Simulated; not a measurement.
# FeAs2 (Lollingite) (Pnnm): reference runs

Aim: a first look at FeAs2 (Lollingite) with PBE, on the cell as given and on a disturbed one.

Program: an electronic-structure code. These are calculated values, not measurements. Logs are shortened: lines on timing, memory, paths and dates and some standing lists are left out, and cuts for length are marked.

## Step 1: The crystal as given

It takes space group Pnnm (No. 58, orthorhombic). Conventional cell: a = 5.301 Å, b = 5.986 Å, c = 2.882 Å, α = 90.00°, β = 90.00°, γ = 90.00°. Around As (site symmetry m) lie 3 Fe at 2.36 to 2.39 Å and 1 As at 2.49 Å. Around Fe (site symmetry 2/m) lie 6 As at 2.36 to 2.39 Å.

## Step 2: Single point, PBE, collinear spin, ferromagnetic start

Input file input.yaml:

```yaml
crystal:
  lattice:
    - [5.3012, 0.0, 0.0]
    - [0.0, 5.9858, 0.0]
    - [0.0, 0.0, 2.8822]
  atoms:
    - { symbol: As, position: [0.3237, 0.8624, 0.5] }
    - { symbol: As, position: [0.6763, 0.1376, 0.5] }
    - { symbol: As, position: [0.8237, 0.6376, 0.0] }
    - { symbol: As, position: [0.1763, 0.3624, 0.0] }
    - { symbol: Fe, position: [0.5, 0.5, 0.5], spin: 3.0 }
    - { symbol: Fe, position: [0.0, 0.0, 0.0], spin: 3.0 }
hamiltonian:
  xc: pbe
  pseudopotentials: { kind: paw }
magnetization:
  spin_polarized: true
kpoints:
  mp_grid: { grid: [5, 5, 9] }
scf:
  occupations: { method: fermi_dirac, width: 0.05 }
output:
  forces: true
  stress: true
  eigenvalues: true
```

Potentials or basis: built-in PAW.

The run is started by

```sh
$ dft run input.yaml --threads 2 --pin off --max-ram 5120MiB --backend cpu --events-out ev --progress --plain --runs-dir out
```

What it wrote:

```text
Warning: RAYON_NUM_THREADS=2 ignored (pool sized by the plan → 2); use --threads N
Engine: dft, aarch64-unknown-linux-gnu
Pseudopotentials: kind: paw
Pseudopotential: As, paw, valence charge 15, recommended cutoff 420 eV (normal), As.paw
Pseudopotential: Fe, paw, valence charge 16, recommended cutoff 420 eV (normal), Fe.paw
Functional definition: PBE
  parameter kappa = 0.804
  parameter beta = 0.06672455060314922
  exchange = pbe_x(kappa = kappa, mu = beta*pi^2/3)
  correlation = pbe_c(beta = beta)
Crystal: 6 atoms, lattice volume = 91.458 Å³
Basis set: ecut = 420 eV, 1781 PW (Γ), exchange–correlation on 72×90×40 points (8 copies of the dense FFT grid, shifted against one another)
Bands: 59, of which v1, the nominal top of the filled ones, is band 46 counted from 1 (45 counted from 0)
Symmetry: 8 space group operations
Space group: Pnnm (ITA 58), of the structure as read, at distance tolerance 4.5e-5 Å
Magnetic group: BNS 58.393 (UNI 491), of the structure as read, at distance tolerance 4.5e-5 Å
k-points: 45 of 225
Non-local potential: As, projectors of the file, l = 0: 2, l = 1: 2, l = 2: 3, l = 3: 1
Non-local potential: Fe, projectors of the file, l = 0: 3, l = 1: 2, l = 2: 3, l = 3: 1
PAW form: soft (Blöchl's): semilocal exchange-correlation on the pseudo side does not see the compensation charge
PAW one-centre angular grid: As, 590 points (default); XC on 64 Gauss nodes
PAW one-centre angular grid: Fe, 590 points (default); XC on 64 Gauss nodes
Initial density: superposition of atomic densities (chi_scale 0.1, normalization cell)
Starting moments: Σ|m| = 6 μB on 2 of 6 sites
Initial wavefunctions: pseudopotential atomic-orbital guess
Functional: x = pbe(κ = 0.804, μ = 0.2195149727645171), c = pbe(β = 0.06672455060314922)
iter 1 solved again at ethr=2.15e-3 eV; its pass at ethr=3.10e-3 eV (dr2=1.98e0 eV) is discarded
SCF iter   1: F=—  HF=-28386.084310 eV  |F-HF|=—  |Δ(HF+E_count)|=         —  Δρ=1.22e-1 (↑1.22e-1 ↓9.22e-2)  dr2=2.01e0  dr2_m=9.14e0  M=1.533 μB ∫|m|=2.525 μB  β_m=0.30  ethr=2.15e-3  ⟨swp⟩=1.2  Hψ=23794  notcnv=0
Mixer restart at iter 1: flushing history
preconditioner: auto → Kerker (q_TF=auto, 2.731 Å⁻¹)  [metal: Δε(μ)=0.002 eV  Ē_g=9.295 eV  σ=0.050 eV  W_gap=0.01  n_scr=38 (ndim 8)  ℏωp=23.3 eV  f_vac=0.000  D(μ)=5.11/eV (n_scr^D=48)]
spin=Collinear: Kerker preconditioning applied to the charge; magnetization (m = ρ↑ − ρ↓) channel mixes plain (no charge-response kernel on spin).
SCF iter   2: F=—  HF=-28385.598725 eV  |F-HF|=—  |Δ(HF+E_count)|=         —  Δρ=8.50e-2 (↑7.88e-2 ↓8.50e-2)  dr2=1.79e0  dr2_m=5.34e0  M=1.336 μB ∫|m|=2.256 μB  β_m=0.30  ethr=2.15e-3  ⟨swp⟩=2.0  Hψ=6627  notcnv=0
Mixer restart at iter 2: flushing history
SCF iter   3: F=—  HF=-28386.432391 eV  |F-HF|=—  |Δ(HF+E_count)|=   8.34e-1  Δρ=8.40e-2 (↑7.41e-2 ↓8.40e-2)  dr2=1.70e0  dr2_m=5.01e0  M=0.715 μB ∫|m|=1.494 μB  β_m=0.41  ethr=1.95e-3  ⟨swp⟩=2.0  Hψ=6605  notcnv=0  defer=223
SCF iter   4: F=—  HF=-28387.286480 eV  |F-HF|=—  |Δ(HF+E_count)|=   8.54e-1  Δρ=3.06e-2 (↑3.06e-2 ↓2.90e-2)  dr2=5.68e-1  dr2_m=6.70e-1  M=0.017 μB ∫|m|=0.308 μB  β_m=0.65  ethr=1.85e-3  ⟨swp⟩=3.0  Hψ=7595  notcnv=0  defer=454
SCF iter   5: F=—  HF=-28387.079492 eV  |F-HF|=—  |Δ(HF+E_count)|=   2.07e-1  Δρ=1.18e-2 (↑1.18e-2 ↓7.57e-3)  dr2=1.22e-1  dr2_m=6.88e-2  M=-0.003 μB ∫|m|=0.028 μB  β_m=0.70  ethr=6.18e-4  ⟨swp⟩=2.8  Hψ=8210  notcnv=0  defer=446
SCF iter   6: F=—  HF=-28387.075489 eV  |F-HF|=—  |Δ(HF+E_count)|=   4.00e-3  Δρ=6.82e-3 (↑5.15e-3 ↓6.82e-3)  dr2=7.67e-2  dr2_m=1.67e-3  M=-0.000 μB ∫|m|=0.013 μB  β_m=0.73  ethr=1.33e-4  ⟨swp⟩=2.4  Hψ=6811  notcnv=0  defer=446
SCF iter   7: F=—  HF=-28387.086751 eV  |F-HF|=—  |Δ(HF+E_count)|=   1.13e-2  Δρ=3.59e-3 (↑2.14e-3 ↓3.59e-3)  dr2=2.55e-2  dr2_m=5.55e-4  M=-0.000 μB ∫|m|=0.007 μB  β_m=0.86  ethr=8.34e-5  ⟨swp⟩=2.8  Hψ=8639  notcnv=0  defer=446
SCF iter   8: F=—  HF=-28387.092467 eV  |F-HF|=—  |Δ(HF+E_count)|=   5.72e-3  Δρ=1.81e-3 (↑6.95e-4 ↓1.81e-3)  dr2=2.30e-3  dr2_m=1.09e-3  M=-0.000 μB ∫|m|=0.009 μB  β_m=0.91  ethr=2.77e-5  ⟨swp⟩=2.0  Hψ=6945  notcnv=0  defer=446
SCF iter   9: F=—  HF=-28387.092604 eV  |F-HF|=—  |Δ(HF+E_count)|=   1.37e-4  Δρ=5.64e-4 (↑5.49e-4 ↓5.64e-4)  dr2=1.06e-3  dr2_m=1.11e-6  M=0.000 μB ∫|m|=0.001 μB  β_m=0.96  ethr=2.50e-6  ⟨swp⟩=2.4  Hψ=10151  notcnv=0  defer=446
SCF iter  10: F=—  HF=-28387.092634 eV  |F-HF|=—  |Δ(HF+E_count)|=   3.03e-5  Δρ=5.47e-4 (↑2.33e-4 ↓5.47e-4)  dr2=5.00e-4  dr2_m=2.56e-5  M=0.000 μB ∫|m|=0.002 μB  β_m=0.81  ethr=1.15e-6  ⟨swp⟩=2.0  Hψ=8229  notcnv=0  defer=446
SCF iter  11: F=—  HF=-28387.092583 eV  |F-HF|=—  |Δ(HF+E_count)|=   5.11e-5  Δρ=1.56e-4 (↑1.32e-4 ↓1.56e-4)  dr2=4.53e-6  dr2_m=1.58e-5  M=0.000 μB ∫|m|=0.001 μB  β_m=0.91  ethr=5.44e-7  ⟨swp⟩=2.0  Hψ=6115  notcnv=0  defer=446
SCF iter  12: F=—  HF=-28387.092582 eV  |F-HF|=—  |Δ(HF+E_count)|=   7.98e-7  Δρ=1.33e-5 (↑1.33e-5 ↓1.09e-5)  dr2=1.93e-7  dr2_m=7.03e-8  M=0.000 μB ∫|m|=0.000 μB  β_m=0.95  ethr=4.93e-9  ⟨swp⟩=2.1  Hψ=8979  notcnv=0  defer=446
SCF iter  13: F=—  HF=-28387.092582 eV  |F-HF|=—  |Δ(HF+E_count)|=   9.20e-8  Δρ=8.24e-6 (↑7.01e-6 ↓8.24e-6)  dr2=2.25e-7  dr2_m=4.11e-10  M=-0.000 μB ∫|m|=0.000 μB  β_m=0.98  ethr=2.10e-10  ⟨swp⟩=2.0  Hψ=6838  notcnv=0  defer=446
SCF iter  14: F=—  HF=-28387.092583 eV  |F-HF|=—  |Δ(HF+E_count)|=   1.50e-8  Δρ=9.12e-7 (↑8.86e-7 ↓9.12e-7)  dr2=2.07e-9  dr2_m=7.02e-12  M=-0.000 μB ∫|m|=0.000 μB  β_m=0.99  ethr=2.10e-10  ⟨swp⟩=2.0  Hψ=6339  notcnv=0  defer=446
SCF iter  15: F=-28387.092582 eV  HF=-28387.092583 eV  |F-HF|=1.88e-8  |Δ(HF+E_count)|=   1.77e-9  Δρ=2.19e-6 (↑2.19e-6 ↓2.19e-6)  dr2=1.92e-8  dr2_m=3.81e-13  M=-0.000 μB ∫|m|=0.000 μB  ethr=2.25e-12  ⟨swp⟩=7.1  Hψ=21006  notcnv=0
SCF 1 converged in 15 iterations: F = -28387.092582 eV  dr2 = 1.92e-8
WARN: the starting moments were not kept: the SCF closed with an absolute magnetisation of 1.2e-6 μB, where they sum to 6 μB in size (2 sites). That is at most 0.1 of that sum. Measured as dr2_m measures the in/out step, that magnetisation stands 5.5e-13 eV from none, at or under the dr2_threshold of 1.0e-7 eV: it is no larger than a step whose dr2_m would equal this threshold. The system may hold no moment; this SCF shows only that its start led to no more than that. To try another start: raise the starting moments (crystal.atoms[].spin, magnetization.per_species, magnetization.initial_magnetization, or on a non-collinear deck that types none of these the spinor_matrix: blocks that start its atoms; where the total moment is fixed, keep their sum and leave initial_magnetization as it is; typed ones take the place of any that the run laid by itself, positive ones on a crystal's lanthanoids without a Hubbard term where scf.initial_density.shell_occupations: [] is typed) or, if the notice of its spin-set hold's release reads "site moments contracting" or "site moments show no strong build", lengthen the hold (scf.mixing.spin_hold: { on: { confirm: 4 } }). Each may lead to a state that holds a moment. A second SCF, from the converged charge density, with the starting moments and any scf.initial_density.shell_occupations laid on it anew, would have followed, and was not run: the deck does not ask for one (magnetization.retry_lost_moments is false, the default). To let it run, set magnetization.retry_lost_moments: true and run the deck again, where that key's refused combinations let it; where memory then withholds it, that run's warning says so.
SCF converged after 15 iterations
Magnetization: -0.0000 μB (46.0000 up, 46.0000 down)
Absolute magnetization: 0.0000 μB (∫|ρ↑−ρ↓|, with the PAW one-centre terms)
Spin contamination: 0.0000 ħ² per cell (⟨S²⟩ above its minimum at these occupations)
Per-site moments (μB) at R_I (Å): [(-2.903804325729779e-8, 0.9743336136840444), (-2.9038043527163656e-8, 0.9743336136840441), (-2.903804294287736e-8, 0.9743336136840444), (-2.903804308135664e-8, 0.9743336136840441), (3.270576189176848e-8, 0.9743336136840441), (3.270576160406456e-8, 0.9743336136840441)]
Free energy (F): -28387.092582 eV
Harris-Foulkes:  -28387.092583 eV  (|F-HF|=1.88e-8)
Internal energy: -28387.090284 eV  (E = F + TS)
E sigma→0 (E₀):  -28387.091433 eV
Entropy (-TS):   -0.002299 eV (-0.383 meV/atom)
Fermi energy:    14.749353 eV
--- Per-component energies (eV) ---
  E_band       = -1201.557089
  E_kinetic    = 1127.226891
  E_local      = -10501.578558  (includes V_loc(G=0)·N_el)
  E_nonlocal   = -2250.508433
  E_hartree    = 5359.813205
  E_xc         = -557.739667
  E_vxc        = -627.890218  (∫ρ·V_xc dr)
  E_paw        = -10072.428600  (= ΣΔE_a)
  E_vpaw       = 331.553463  (= ΣTr[D̂ρ^β])
  E_aug_tail   = 0.001615  (compensation charges beyond the density's cutoff)
  E_ewald      = -11491.876738
  E_smearing   = -0.002299  (= −TS)
  E_closure    = 0.000000  (closes the sum)
  Σ components = -28387.092582   (vs F -28387.092582, Δ=0.00e0)
--- Forces (eV/Å), atoms counted from 1 ---
  atom   1  As    -0.22144877    -0.12921546     0.00000000
  atom   2  As     0.22144877     0.12921546     0.00000000
  atom   3  As    -0.22144877     0.12921546     0.00000000
  atom   4  As     0.22144877    -0.12921546     0.00000000
  atom   5  Fe     0.00000000     0.00000000     0.00000000
  atom   6  Fe     0.00000000     0.00000000     0.00000000
  max |Σ_I F_I| component: 2.78e-17 eV/Å
--- Stress (GPa, compression-positive) ---
        0.187094       0.000000       0.000000
        0.000000       0.499720       0.000000
        0.000000       0.000000       0.123343
  P = ⅓ Tr σ = 0.2701 GPa (2.701 kbar)
--- Band table (eV; the first three rows and the last of 90) ---
  k-point 0 ↑: bands = ["-71.7986", "-71.7985", "-38.0398", "-38.0397", "-37.9776", "-37.9773", "-37.6383", "-37.6379", "-20.9426", "-20.9397", "-20.8918", "-20.8857", "-20.8847", "-20.8839", "-20.8596", "-20.8562", "-20.8097", "-20.8067", "-20.8066", "-20.8019", "-20.7992", "-20.7962", "-20.7945", "-20.7914", "-20.7676", "-20.7612", "-20.7456", "-20.7395", "0.2203", "2.7549", "3.7434", "4.2235", "8.3683", "9.3048", "10.5590", "11.0687", "11.3893", "11.9273", "13.0008", "13.3709", "13.5109", "13.5255", "14.0142", "14.3913", "14.3949", "14.4720", "16.2252", "17.0822", "18.8194", "19.3537", "19.3656", "19.5431", "20.9612", "21.0346", "21.3476", "23.0749", "23.5964", "25.6298", "25.6596"]
  k-point 1 ↑: bands = ["-71.7981", "-71.7980", "-38.0466", "-38.0465", "-37.9768", "-37.9766", "-37.6377", "-37.6373", "-20.9379", "-20.9351", "-20.8937", "-20.8880", "-20.8786", "-20.8779", "-20.8609", "-20.8579", "-20.8113", "-20.8085", "-20.8084", "-20.8042", "-20.7989", "-20.7944", "-20.7943", "-20.7899", "-20.7672", "-20.7611", "-20.7451", "-20.7395", "0.4269", "2.9289", "3.9182", "4.3850", "8.5966", "9.4862", "10.6023", "11.2540", "11.4540", "12.0109", "12.8096", "13.3493", "13.4804", "13.4828", "14.0033", "14.2138", "14.3473", "14.3691", "15.7506", "16.3377", "17.8409", "18.6278", "19.5773", "19.7064", "19.7238", "19.7908", "21.2928", "23.2362", "24.9219", "25.7114", "26.0714"]
  k-point 2 ↑: bands = ["-71.7967", "-71.7967", "-38.0637", "-38.0637", "-37.9749", "-37.9747", "-37.6361", "-37.6358", "-20.9262", "-20.9239", "-20.8986", "-20.8939", "-20.8646", "-20.8635", "-20.8626", "-20.8619", "-20.8152", "-20.8131", "-20.8130", "-20.8098", "-20.7981", "-20.7944", "-20.7893", "-20.7856", "-20.7660", "-20.7610", "-20.7440", "-20.7395", "1.0359", "3.4138", "4.4255", "4.8478", "9.2553", "9.9965", "10.6585", "11.5631", "11.5933", "11.6926", "12.2308", "12.9914", "13.0948", "13.4349", "13.8951", "13.9588", "14.0706", "14.2106", "14.9060", "15.9236", "16.2684", "17.2580", "17.4995", "19.4070", "19.4119", "19.9805", "21.7309", "22.0850", "23.9440", "24.3800", "25.1246"]
  k-point 44 ↓: bands = ["-71.7942", "-71.7942", "-38.0958", "-38.0958", "-37.9713", "-37.9713", "-37.6330", "-37.6330", "-20.9079", "-20.9076", "-20.9033", "-20.9029", "-20.8716", "-20.8715", "-20.8359", "-20.8356", "-20.8235", "-20.8232", "-20.8190", "-20.8189", "-20.7957", "-20.7955", "-20.7756", "-20.7755", "-20.7618", "-20.7617", "-20.7418", "-20.7417", "3.8005", "3.9103", "5.7418", "5.7778", "8.7437", "8.9688", "9.5913", "9.7434", "11.7466", "11.8867", "12.1679", "12.2612", "13.0253", "13.3296", "13.7632", "13.7987", "14.3412", "14.4320", "15.1860", "15.2562", "16.7579", "16.8738", "17.6892", "18.0246", "18.6795", "19.0637", "20.6683", "21.0419", "21.7781", "21.9937", "22.4353"]
```

Wall time 28 s (2 threads of Arm Neoverse V1, shared host); peak memory 0.62 GiB.

Results:

| Quantity | Value |
| --- | --- |
| Free energy | -28387.0926 eV |
| Pressure | 0.3 GPa |
| Largest force | 0.256 eV/Å |
| Band gap on the k mesh | 0.32 eV, indirect (least direct gap 0.53 eV) |
| Net moment | 0.00 μB per cell |
| Absolute moment | 0.00 μB per cell |

Forces on the atoms (eV/Å):
```
As  -0.221 -0.129  0.000
As   0.221  0.129  0.000
As  -0.221  0.129  0.000
As   0.221 -0.129  0.000
Fe   0.000  0.000  0.000
Fe   0.000  0.000  0.000
```

Levels at points of the mesh, in eV from the valence-band top:
Spin up:
| k point | band 44 | band 45 | band 46 | band 47 | band 48 | band 49 |
| --- | --- | --- | --- | --- | --- | --- |
| (0.00, 0.00, 0.00) | -0.17 | -0.17 | -0.09 | 1.66 | 2.52 | 4.26 |
Spin down:
```csv
k point,band 42,band 43,band 44,band 45,band 46,band 47,band 48,band 49,band 50,band 51
"(0.00, 0.00, 0.00)",-1.04,-0.55,-0.17,-0.17,-0.09,1.66,2.52,4.26,4.79,4.80
```

Caveat: the starting moments collapsed, and a magnetic state may lie lower; odd divisions of the mesh miss points on the zone boundary, where band edges often lie, so the gap on the mesh can be too wide; the starting moments weren't kept. A k mesh can miss the band edges.

## Step 3: Single point, PBE, collinear spin, ferromagnetic start (atoms moved at random, drawn with an rms of 0.05 Å)

Input file input.yaml:

```yaml
crystal:
  lattice:
    - [5.3012, 0.0, 0.0]
    - [0.0, 5.9858, 0.0]
    - [0.0, 0.0, 2.8822]
  atoms:
    - { symbol: As, position: [0.320668, 0.865643, 0.497216] }
    - { symbol: As, position: [0.674973, 0.141051, 0.50887] }
    - { symbol: As, position: [0.826515, 0.638918, 0.011332] }
    - { symbol: As, position: [0.17625, 0.371651, 0.012974] }
    - { symbol: Fe, position: [0.499216, 0.4931, 0.487282], spin: 3.0 }
    - { symbol: Fe, position: [0.001828, -0.000603, -0.013659], spin: 3.0 }
hamiltonian:
  xc: pbe
  pseudopotentials: { kind: paw }
magnetization:
  spin_polarized: true
kpoints:
  mp_grid: { grid: [5, 5, 9] }
scf:
  occupations: { method: fermi_dirac, width: 0.05 }
output:
  forces: true
  stress: true
  eigenvalues: true
```

Potentials or basis: built-in PAW.

The run is started by

```sh
$ dft run input.yaml --threads 2 --pin off --max-ram 5120MiB --backend cpu --events-out ev --progress --plain --runs-dir out
```

It took 2.4 min on 2 threads of Arm Neoverse V1, shared host; peak memory 0.98 GiB.

Results (log left out):

```yaml
Free_energy: -28386.9997 eV
Pressure: 0.8 GPa
Largest_force: 1.086 eV/Å
Band_gap_on_the_k_mesh: 0.28 eV, indirect (least direct gap 0.51 eV)
Net_moment: 0.00 μB per cell
Absolute_moment: 0.00 μB per cell
```

Forces in eV/Å, atoms in the order of the input:
```
As   0.116 -0.329 -0.100
As   0.368 -0.268 -0.223
As  -0.592  0.231 -0.238
As   0.137 -0.930 -0.346
Fe   0.273  0.936  0.477
Fe  -0.302  0.360  0.428
```

Stress tensor (GPa, compression positive):
```
 1.09 -0.63  0.30
-0.63  0.90  0.04
 0.30  0.04  0.44
```

Levels at points of the mesh, in eV from the valence-band top:
Spin up:
| k point | band 44 | band 45 | band 46 | band 47 | band 48 | band 49 |
| --- | --- | --- | --- | --- | --- | --- |
| (0.00, 0.00, 0.00) | -0.21 | -0.20 | -0.11 | 1.63 | 2.50 | 4.33 |
Spin down:
```
           k point  band 44  band 45  band 46  band 47  band 48  band 49
(0.00, 0.00, 0.00)    -0.21    -0.20    -0.11     1.63     2.50     4.33
```

Caveat: the starting moments collapsed, and a magnetic state may lie lower; odd divisions of the mesh miss points on the zone boundary, where band edges often lie, so the gap on the mesh can be too wide; the starting moments weren't kept. A k mesh can miss the band edges.
